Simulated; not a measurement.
# CuPd across functionals

```xyz
2
Lattice="2.9880 0.0000 0.0000 0.0000 2.9880 0.0000 0.0000 0.0000 2.9880" Properties=species:S:1:pos:R:3 pbc="T T T"
Cu    0.0000    0.0000    0.0000
Pd    1.4940    1.4940    1.4940
```

Atoms are numbered in the order listed.

The cell is COD entry 9008813, as deposited and not checked against the literature; nothing was relaxed.

Spin polarisation is left out, and whether a magnetic state lies lower isn't shown here.

One fixed cell is solved with several functionals by full-potential LAPW, scalar-relativistically. A positive pressure means that the functional wants a larger cell.

Numerical set-up: a Γ-centred 14×14×14 k mesh, Fermi–Dirac smearing of 0.05 eV, basis error target 0.25 meV/atom, no spin polarisation.

```json
{"setting": "PBE", "P (GPa)": "4.34", "lowest level at Γ above −25 eV, from the valence-band top or, without a gap, the Fermi level (eV)": "-7.77"}
{"setting": "LDA", "P (GPa)": "-10.48", "lowest level at Γ above −25 eV, from the valence-band top or, without a gap, the Fermi level (eV)": "-7.82"}
{"setting": "PBEsol", "P (GPa)": "-4.60", "lowest level at Γ above −25 eV, from the valence-band top or, without a gap, the Fermi level (eV)": "-7.83"}
{"setting": "r²SCAN", "P (GPa)": "-1.40", "lowest level at Γ above −25 eV, from the valence-band top or, without a gap, the Fermi level (eV)": "-7.87"}
```

Run times: 4 timed runs behind this (inputs of 2 atoms) took 54 to 66 s of wall time each, on one thread of Arm Neoverse V2 (where recorded). Launch command of the longest: `dft run input.yaml --threads 1 --pin off --max-ram 2048MiB --backend cpu --events-out ev --progress --plain --runs-dir out`. Some hosts were shared, and the program was a development build.
